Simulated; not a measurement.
**CaIrSi3 (I4mm): which magnetic order lies lowest**

Which of a few magnetic orders of CaIrSi3 (I4mm) is lowest at one geometry?

Program: an electronic-structure code. Level of theory: DFT PBE, scalar-relativistic, plane waves, PAW. These are calculated values, not measurements.

## (1) The starting structure

The structure is tetragonal, space group I4mm (No. 107). Conventional cell: a = 4.215 Å, b = 4.215 Å, c = 9.902 Å, α = 90.00°, β = 90.00°, γ = 90.00°. Ca (site symmetry 4mm) is surrounded by 12 Si at 3.11 to 3.32 Å and 5 Ir at 3.32 to 3.49 Å. Si (site symmetry 4mm) is surrounded by 1 Ir at 2.36 Å and 4 Si at 2.57 Å and 4 Ca at 3.11 Å. Around Si (site symmetry 2mm) lie 2 Ir at 2.38 Å and 2 Si at 2.57 Å and 4 Ca at 3.18 to 3.32 Å. Around Ir (site symmetry 4mm) lie 5 Si at 2.36 to 2.38 Å.

Coordinates:

```cif
data_structure
_symmetry_space_group_name_H-M 'I4mm'
_symmetry_Int_Tables_number 107
_cell_length_a 4.2151
_cell_length_b 4.2151
_cell_length_c 9.9019
_cell_angle_alpha 90.000
_cell_angle_beta 90.000
_cell_angle_gamma 90.000
_cell_volume 175.93
loop_
_atom_site_label
_atom_site_type_symbol
_atom_site_symmetry_multiplicity
_atom_site_Wyckoff_symbol
_atom_site_fract_x
_atom_site_fract_y
_atom_site_fract_z
_atom_site_occupancy
Ca1 Ca 2 a 0.50000 0.50000 0.49993 1
Si1 Si 2 a 0.00000 0.00000 0.40853 1
Si2 Si 4 b 0.50000 0.00000 0.25926 1
Ir1 Ir 2 a 0.50000 0.50000 0.14714 1
```

An earlier run at PBE left this cell at 17.593 Å³/atom and 0.00 GPa (14×14×14 mesh).

## (2) Ferromagnetic, larger cell

input.yaml reads:

```yaml
crystal:
  lattice:
    - [4.2151310877, 0.0, 0.0]
    - [0.0, 4.2151310877, 0.0]
    - [0.0, 0.0, 9.9019041117]
  atoms:
    - { symbol: Ca, position: [0.0, 0.0, 0.9999283569] }
    - { symbol: Si, position: [0.0, 0.0, 0.4085326545] }
    - { symbol: Si, position: [0.5, 0.0, 0.2592630271] }
    - { symbol: Si, position: [0.0, 0.5, 0.2592630271] }
    - { symbol: Ir, position: [0.0, 0.0, 0.6471429445], spin: 1.0 }
    - { symbol: Ca, position: [0.5, 0.5, 1.4999283569] }
    - { symbol: Si, position: [0.5, 0.5, 0.9085326545] }
    - { symbol: Si, position: [1.0, 0.5, 0.7592630271] }
    - { symbol: Si, position: [0.5, 1.0, 0.7592630271] }
    - { symbol: Ir, position: [0.5, 0.5, 1.1471429445], spin: 1.0 }
basis:
  ecutwfc: 420
  ecutrho_ratio: 4
kpoints:
  mp_grid: { grid: [8, 8, 4] }
hamiltonian:
  xc: pbe
scf:
  occupations: { method: gaussian, width: 0.05 }
  lower_state_search: "off"
output:
  forces: true
  stress: true
  eigenvalues: true
  populations: true
magnetization:
  spin_polarized: true
```

Run with:

```console
> dft run input.yaml --threads 4 --pin off --max-ram 10240MiB --backend cpu --events-out ev --progress --plain --runs-dir out
```

Standard output (excerpt; [...] marks lines left out):

```text
Warning: RAYON_NUM_THREADS=4 ignored (pool sized by the plan → 4); use --threads N
[...]
Pseudopotentials: kind: paw
Pseudopotential: Ca, paw, valence charge 10, recommended cutoff 420 eV (normal), Ca.paw
Pseudopotential: Si, paw, valence charge 4, recommended cutoff 420 eV (normal), Si.paw
Pseudopotential: Ir, paw, valence charge 17, recommended cutoff 420 eV (normal), Ir.paw
Functional definition: PBE
[...]
Crystal: 10 atoms, lattice volume = 175.930 Å³
Basis set: ecut = 420 eV, 3389 PW (Γ), exchange–correlation on 60×60×144 points (8 copies of the dense FFT grid, shifted against one another)
Bands: 50, of which v1, the nominal top of the filled ones, is band 39 counted from 1 (38 counted from 0)
Symmetry: 16 space group operations
Space group: I4mm (ITA 107), of the structure as read, at distance tolerance 5.6e-5 Å
Magnetic group: BNS 107.227 (UNI 887), of the structure as read, at distance tolerance 5.6e-5 Å
k-points: 45 of 256 (time reversal used)
[...]
Starting moments: Σ|m| = 2 μB on 2 of 10 sites
[...]
SCF iter   1: F=—  HF=-31329.475883 eV  |F-HF|=—  |Δ(HF+E_count)|=         —  Δρ=6.01e-2 (↑6.01e-2 ↓2.97e-2)  dr2=2.47e1  dr2_m=6.25e-1  M=0.452 μB ∫|m|=0.625 μB  β_m=0.30  ethr=3.10e-3  ⟨swp⟩=10.0  Hψ=22363  notcnv=0  defer=1
[...]
spin=Collinear: Kerker preconditioning applied to the charge; magnetization (m = ρ↑ − ρ↓) channel mixes plain (no charge-response kernel on spin).
[...]
WARN: the starting moments were not kept: the SCF closed with an absolute magnetisation of 4.7e-6 μB, where they sum to 2 μB in size (2 sites). That is at most 0.1 of that sum. Measured as dr2_m measures the in/out step, that magnetisation stands 6.3e-13 eV from none, at or under the [...]
SCF converged after 15 iterations
Magnetization: 0.0000 μB (39.0000 up, 39.0000 down)
Absolute magnetization: 0.0000 μB (∫|ρ↑−ρ↓|, with the PAW one-centre terms)
Spin contamination: 0.0000 ħ² per cell (⟨S²⟩ above its minimum at these occupations)
[...]
Free energy (F): -31325.459211 eV
[...]
E sigma→0 (E₀):  -31325.456769 eV
Entropy (-TS):   -0.004884 eV (-0.488 meV/atom)
Fermi energy:    11.360121 eV
[...]
--- Forces (eV/Å), atoms counted from 1 ---
  atom   1  Ca     0.00000000     0.00000000     0.02676660
  atom   2  Si     0.00000000    -0.00000000     0.09436578
  atom   3  Si    -0.00000000     0.00000000    -0.05643948
  atom   4  Si    -0.00000000    -0.00000000    -0.05643948
  atom   5  Ir     0.00000000    -0.00000000    -0.00825249
  atom   6  Ca     0.00000000     0.00000000     0.02676660
  atom   7  Si     0.00000000    -0.00000000     0.09436578
  atom   8  Si    -0.00000000     0.00000000    -0.05643948
[...]
--- Stress (GPa, compression-positive) ---
        0.036075      -0.000000       0.000000
       -0.000000       0.036075      -0.000000
        0.000000      -0.000000      -0.183204
  P = ⅓ Tr σ = -0.0370 GPa (-0.370 kbar)
--- Band table (eV; the first three rows and the last of 90) ---
[...]
--- Löwdin populations: 10 sites ---
  site symbol       q [e]    m [muB]
     0     Ca      8.3613     0.0000
     1     Si      4.4684     0.0000
     2     Si      4.2851    -0.0000
     3     Si      4.2851    -0.0000
     4     Ir     16.8955     0.0000
     5     Ca      8.3613     0.0000
     6     Si      4.4684     0.0000
     7     Si      4.2851    -0.0000
     8     Si      4.2851    -0.0000
     9     Ir     16.8955     0.0000
  spilling = 0.018064 (of n_electrons = 78.000000)
```

Wall time 36 s (4 threads of Arm Neoverse V2, shared host); peak memory 0.86 GiB.

In short: volume 17.593 Å³/atom, pressure -0.04 GPa, no gap, no moment left.

## (3) Antiferromagnetic, propagation vector (1, 1, 1)

input.yaml: that of step 2 with these lines changed.

```diff
@@ -15,3 +15,3 @@
     - { symbol: Si, position: [0.5, 1.0, 0.7592630271] }
-    - { symbol: Ir, position: [0.5, 0.5, 1.1471429445], spin: 1.0 }
+    - { symbol: Ir, position: [0.5, 0.5, 1.1471429445], spin: -1.0 }
 basis:
```

Run with:

```console
> dft run input.yaml --threads 4 --pin off --max-ram 10240MiB --backend cpu --events-out ev --progress --plain --runs-dir out
```

Standard output (excerpt; [...] marks lines left out):

```text
Warning: RAYON_NUM_THREADS=4 ignored (pool sized by the plan → 4); use --threads N
[...]
[... 5 set-up lines as earlier in the session ...]
[...]
Crystal: 10 atoms, lattice volume = 175.930 Å³
Basis set: ecut = 420 eV, 3389 PW (Γ), exchange–correlation on 60×60×144 points (8 copies of the dense FFT grid, shifted against one another)
Bands: 50, of which v1, the nominal top of the filled ones, is band 39 counted from 1 (38 counted from 0)
Symmetry: 8 space group operations
Space group: P4mm (ITA 99), of the structure as read, at distance tolerance 5.6e-5 Å
Magnetic group: BNS 99.170 (UNI 830), of the structure as read, at distance tolerance 5.6e-5 Å
k-points: 45 of 256 (time reversal used)
[...]
Starting moments: Σ|m| = 2 μB on 2 of 10 sites
[...]
WARN: the starting moments were not kept: the SCF closed with an absolute magnetisation of 2.7e-6 μB, where they sum to 2 μB in size (2 sites). That is at most 0.1 of that sum. Measured as dr2_m measures the in/out step, that magnetisation stands 1.9e-13 eV from none, at or under the [...]
  atom   1  Ca     0.00000000     0.00000000     0.02676675
  atom   2  Si     0.00000000    -0.00000000     0.09436565
  atom   3  Si    -0.00000000     0.00000000    -0.05643940
  atom   4  Si     0.00000000    -0.00000000    -0.05643940
  atom   5  Ir    -0.00000000    -0.00000000    -0.00825244
  atom   6  Ca     0.00000000     0.00000000     0.02676675
  atom   7  Si     0.00000000    -0.00000000     0.09436565
  atom   8  Si    -0.00000000     0.00000000    -0.05643940
[...]
--- Stress (GPa, compression-positive) ---
        0.036074      -0.000000       0.000000
       -0.000000       0.036074      -0.000000
        0.000000      -0.000000      -0.183205
  P = ⅓ Tr σ = -0.0370 GPa (-0.370 kbar)
--- Band table (eV; the first three rows and the last of 90) ---
[...]
--- Löwdin populations: 10 sites ---
  site symbol       q [e]    m [muB]
     0     Ca      8.3613    -0.0000
     1     Si      4.4684    -0.0000
     2     Si      4.2851     0.0000
     3     Si      4.2851     0.0000
     4     Ir     16.8955     0.0000
     5     Ca      8.3613     0.0000
     6     Si      4.4684     0.0000
     7     Si      4.2851    -0.0000
     8     Si      4.2851    -0.0000
     9     Ir     16.8955    -0.0000
  spilling = 0.018064 (of n_electrons = 78.000000)
```

Run time: 20 s. Hardware: 4 threads of Arm Neoverse V2, shared host; peak memory 0.79 GiB.

Result: volume 17.593 Å³/atom, pressure -0.04 GPa, no gap, no moment left.

In this order, neighbours among magnetic atoms: 4 of 4 parallel, 4 of 12 parallel (shell by shell, nearest first).

## (4) Ferromagnetic, larger cell

input.yaml reads:

```yaml
crystal:
  lattice:
    - [-2.1075655439, 2.1075655439, -4.9509520558]
    - [-2.1075655439, 2.1075655439, 4.9509520558]
    - [4.2151310877, 4.2151310877, 0.0]
  atoms:
    - { symbol: Ca, position: [-0.9999283569, 0.9999283569, 0.0] }
    - { symbol: Si, position: [-0.4085326545, 0.4085326545, 0.0] }
    - { symbol: Si, position: [-0.5092630271, 0.0092630271, 0.25] }
    - { symbol: Si, position: [-0.0092630271, 0.5092630271, 0.25] }
    - { symbol: Ir, position: [-0.6471429445, 0.6471429445, 0.0], spin: 1.0 }
    - { symbol: Ca, position: [-0.4999283569, 1.4999283569, 0.5] }
    - { symbol: Si, position: [0.0914673455, 0.9085326545, 0.5] }
    - { symbol: Si, position: [-0.0092630271, 0.5092630271, 0.75] }
    - { symbol: Si, position: [0.4907369729, 1.0092630271, 0.75] }
    - { symbol: Ir, position: [-0.1471429445, 1.1471429445, 0.5], spin: 1.0 }
basis:
  ecutwfc: 420
  ecutrho_ratio: 4
kpoints:
  mp_grid: { grid: [6, 6, 6] }
hamiltonian:
  xc: pbe
scf:
  occupations: { method: gaussian, width: 0.05 }
  lower_state_search: "off"
output:
  forces: true
  stress: true
  eigenvalues: true
  populations: true
magnetization:
  spin_polarized: true
```

Run with:

```console
> dft run input.yaml --threads 4 --pin off --max-ram 10240MiB --backend cpu --events-out ev --progress --plain --runs-dir out
```

Standard output (excerpt; [...] marks lines left out):

```text
Warning: RAYON_NUM_THREADS=4 ignored (pool sized by the plan → 4); use --threads N
[...]
[... 5 set-up lines as earlier in the session ...]
[...]
Crystal: 10 atoms, lattice volume = 175.930 Å³
Basis set: ecut = 420 eV, 3423 PW (Γ), exchange–correlation on 80×80×80 points (8 copies of the dense FFT grid, shifted against one another)
Bands: 50, of which v1, the nominal top of the filled ones, is band 39 counted from 1 (38 counted from 0)
[... 2 set-up lines as earlier in the session ...]
Magnetic group: BNS 107.227 (UNI 887), of the structure as read, at distance tolerance 5.6e-5 Å
k-points: 52 of 216 (time reversal used)
[...]
Starting moments: Σ|m| = 2 μB on 2 of 10 sites
[...]
WARN: the starting moments were not kept: the SCF closed with an absolute magnetisation of 3.9e-6 μB, where they sum to 2 μB in size (2 sites). That is at most 0.1 of that sum. Measured as dr2_m measures the in/out step, that magnetisation stands 4.1e-13 eV from none, at or under the [...]
  atom   1  Ca    -0.00000000    -0.00000000     0.00098931
  atom   2  Si     0.00000000    -0.00000000    -0.00457602
  atom   3  Si     0.00000000     0.00000000     0.00582934
  atom   4  Si    -0.00000000    -0.00000000     0.00582934
  atom   5  Ir    -0.00000000     0.00000000    -0.00807115
  atom   6  Ca    -0.00000000    -0.00000000     0.00098931
  atom   7  Si     0.00000000    -0.00000000    -0.00457602
  atom   8  Si     0.00000000     0.00000000     0.00582934
[...]
--- Stress (GPa, compression-positive) ---
        0.065616      -0.008694       0.000000
       -0.008694       0.065616      -0.000000
        0.000000      -0.000000      -0.074008
  P = ⅓ Tr σ = 0.0191 GPa (0.191 kbar)
--- Band table (eV; the first three rows and the last of 104) ---
[...]
--- Löwdin populations: 10 sites ---
  site symbol       q [e]    m [muB]
     0     Ca      8.3634     0.0000
     1     Si      4.4709     0.0000
     2     Si      4.2838    -0.0000
     3     Si      4.2838    -0.0000
     4     Ir     16.8959     0.0000
     5     Ca      8.3634     0.0000
     6     Si      4.4709     0.0000
     7     Si      4.2838    -0.0000
     8     Si      4.2838    -0.0000
     9     Ir     16.8959     0.0000
  spilling = 0.018005 (of n_electrons = 78.000000)
```

Run time: 41 s. Hardware: 4 threads of Arm Neoverse V2, shared host; peak memory 0.92 GiB.

In short: volume 17.593 Å³/atom, pressure 0.02 GPa, a metal on this mesh, no moment left.

## (5) Antiferromagnetic, propagation vector (1/2, 1/2, 0)

input.yaml: that of step 4 with these lines changed.

```diff
@@ -15,3 +15,3 @@
     - { symbol: Si, position: [0.4907369729, 1.0092630271, 0.75] }
-    - { symbol: Ir, position: [-0.1471429445, 1.1471429445, 0.5], spin: 1.0 }
+    - { symbol: Ir, position: [-0.1471429445, 1.1471429445, 0.5], spin: -1.0 }
 basis:
```

Run with:

```console
> dft run input.yaml --threads 4 --pin off --max-ram 10240MiB --backend cpu --events-out ev --progress --plain --runs-dir out
```

Standard output (excerpt; [...] marks lines left out):

```text
Warning: RAYON_NUM_THREADS=4 ignored (pool sized by the plan → 4); use --threads N
[...]
[... 5 set-up lines as earlier in the session ...]
[...]
Crystal: 10 atoms, lattice volume = 175.930 Å³
Basis set: ecut = 420 eV, 3423 PW (Γ), exchange–correlation on 80×80×80 points (8 copies of the dense FFT grid, shifted against one another)
Bands: 50, of which v1, the nominal top of the filled ones, is band 39 counted from 1 (38 counted from 0)
Symmetry: 4 space group operations
Space group: Amm2 (ITA 38), of the structure as read, at distance tolerance 5.6e-5 Å
Magnetic group: BNS 38.194 (UNI 292), of the structure as read, at distance tolerance 5.6e-5 Å
k-points: 52 of 216 (time reversal used)
[...]
Starting moments: Σ|m| = 2 μB on 2 of 10 sites
[...]
WARN: the starting moments were not kept: the SCF closed with an absolute magnetisation of 4.9e-6 μB, where they sum to 2 μB in size (2 sites). That is at most 0.1 of that sum. Measured as dr2_m measures the in/out step, that magnetisation stands 6.0e-13 eV from none, at or under the [...]
  atom   1  Ca    -0.00000000    -0.00000000     0.00098900
  atom   2  Si     0.00000000    -0.00000000    -0.00457633
  atom   3  Si    -0.00000000    -0.00000000     0.00582949
  atom   4  Si    -0.00000000    -0.00000000     0.00582949
  atom   5  Ir    -0.00000000     0.00000000    -0.00807091
  atom   6  Ca    -0.00000000    -0.00000000     0.00098900
  atom   7  Si     0.00000000    -0.00000000    -0.00457633
  atom   8  Si     0.00000000     0.00000000     0.00582949
[...]
--- Stress (GPa, compression-positive) ---
        0.065615      -0.008694       0.000000
       -0.008694       0.065615      -0.000000
        0.000000      -0.000000      -0.074007
  P = ⅓ Tr σ = 0.0191 GPa (0.191 kbar)
--- Band table (eV; the first three rows and the last of 104) ---
[...]
--- Löwdin populations: 10 sites ---
  site symbol       q [e]    m [muB]
     0     Ca      8.3634     0.0000
     1     Si      4.4709    -0.0000
     2     Si      4.2838     0.0000
     3     Si      4.2838     0.0000
     4     Ir     16.8959    -0.0000
     5     Ca      8.3634    -0.0000
     6     Si      4.4709     0.0000
     7     Si      4.2838     0.0000
     8     Si      4.2838     0.0000
     9     Ir     16.8959     0.0000
  spilling = 0.018005 (of n_electrons = 78.000000)
```

Run time: 22 s. Hardware: 4 threads of Arm Neoverse V2, shared host; peak memory 0.84 GiB.

Result: volume 17.593 Å³/atom, pressure 0.02 GPa, a metal on this mesh, no moment left.

In this order, neighbours among magnetic atoms: 0 of 4 parallel, 8 of 12 parallel (shell by shell, nearest first).

## (6) Ferromagnetic, larger cell

input.yaml reads:

```yaml
crystal:
  lattice:
    - [2.1075655439, 2.1075655439, -4.9509520558]
    - [2.1075655439, -2.1075655439, -4.9509520558]
    - [-8.4302621754, 0.0, 0.0]
  atoms:
    - { symbol: Ca, position: [-0.9999283569, -0.9999283569, -0.4999641784] }
    - { symbol: Si, position: [-0.4085326545, -0.4085326545, -0.2042663273] }
    - { symbol: Si, position: [-0.2592630271, -0.2592630271, -0.3796315135] }
    - { symbol: Si, position: [0.2407369729, -0.7592630271, -0.1296315135] }
    - { symbol: Ir, position: [-0.6471429445, -0.6471429445, -0.3235714723], spin: 1.0 }
    - { symbol: Ca, position: [-0.9999283569, -0.9999283569, 3.58216e-05] }
    - { symbol: Si, position: [-0.4085326545, -0.4085326545, 0.2957336727] }
    - { symbol: Si, position: [-0.2592630271, -0.2592630271, 0.1203684865] }
    - { symbol: Si, position: [0.2407369729, -0.7592630271, 0.3703684865] }
    - { symbol: Ir, position: [-0.6471429445, -0.6471429445, 0.1764285277], spin: 1.0 }
basis:
  ecutwfc: 420
  ecutrho_ratio: 4
kpoints:
  mp_grid: { grid: [8, 8, 4] }
hamiltonian:
  xc: pbe
scf:
  occupations: { method: gaussian, width: 0.05 }
  lower_state_search: "off"
output:
  forces: true
  stress: true
  eigenvalues: true
  populations: true
magnetization:
  spin_polarized: true
```

Run with:

```console
> dft run input.yaml --threads 4 --pin off --max-ram 10240MiB --backend cpu --events-out ev --progress --plain --runs-dir out
```

Standard output (excerpt; [...] marks lines left out):

```text
Warning: RAYON_NUM_THREADS=4 ignored (pool sized by the plan → 4); use --threads N
[...]
[... 5 set-up lines as earlier in the session ...]
[...]
Crystal: 10 atoms, lattice volume = 175.930 Å³
Basis set: ecut = 420 eV, 3415 PW (Γ), exchange–correlation on 80×80×120 points (8 copies of the dense FFT grid, shifted against one another)
Bands: 50, of which v1, the nominal top of the filled ones, is band 39 counted from 1 (38 counted from 0)
[... 2 set-up lines as earlier in the session ...]
Magnetic group: BNS 107.227 (UNI 887), of the structure as read, at distance tolerance 5.6e-5 Å
k-points: 78 of 256 (time reversal used)
[...]
Starting moments: Σ|m| = 2 μB on 2 of 10 sites
[...]
WARN: the starting moments were not kept: the SCF closed with an absolute magnetisation of 4.1e-6 μB, where they sum to 2 μB in size (2 sites). That is at most 0.1 of that sum. Measured as dr2_m measures the in/out step, that magnetisation stands 4.2e-13 eV from none, at or under the [...]
  atom   1  Ca     0.00000002     0.00000000     0.00747436
  atom   2  Si    -0.00000001     0.00000000     0.07726983
  atom   3  Si     0.00000001     0.00000000    -0.04151816
  atom   4  Si     0.00000002    -0.00000000    -0.04151815
  atom   5  Ir    -0.00000002    -0.00000000    -0.00170708
  atom   6  Ca     0.00000002     0.00000000     0.00747436
  atom   7  Si    -0.00000001     0.00000000     0.07726983
  atom   8  Si     0.00000001     0.00000000    -0.04151816
[...]
--- Stress (GPa, compression-positive) ---
       -0.123836      -0.000000       0.000000
       -0.000000      -0.123836       0.000000
        0.000000       0.000000       0.053562
  P = ⅓ Tr σ = -0.0647 GPa (-0.647 kbar)
--- Band table (eV; the first three rows and the last of 156) ---
[...]
--- Löwdin populations: 10 sites ---
  site symbol       q [e]    m [muB]
     0     Ca      8.3607     0.0000
     1     Si      4.4708     0.0000
     2     Si      4.2841    -0.0000
     3     Si      4.2841    -0.0000
     4     Ir     16.8951     0.0000
     5     Ca      8.3607     0.0000
     6     Si      4.4708     0.0000
     7     Si      4.2841    -0.0000
     8     Si      4.2841    -0.0000
     9     Ir     16.8951     0.0000
  spilling = 0.018080 (of n_electrons = 78.000000)
```

It took 58 s on 4 threads of Arm Neoverse V2, shared host; peak memory 1.2 GiB.

In short: volume 17.593 Å³/atom, pressure -0.06 GPa, no gap, no moment left.

(Part 1 of 2 ends here.)
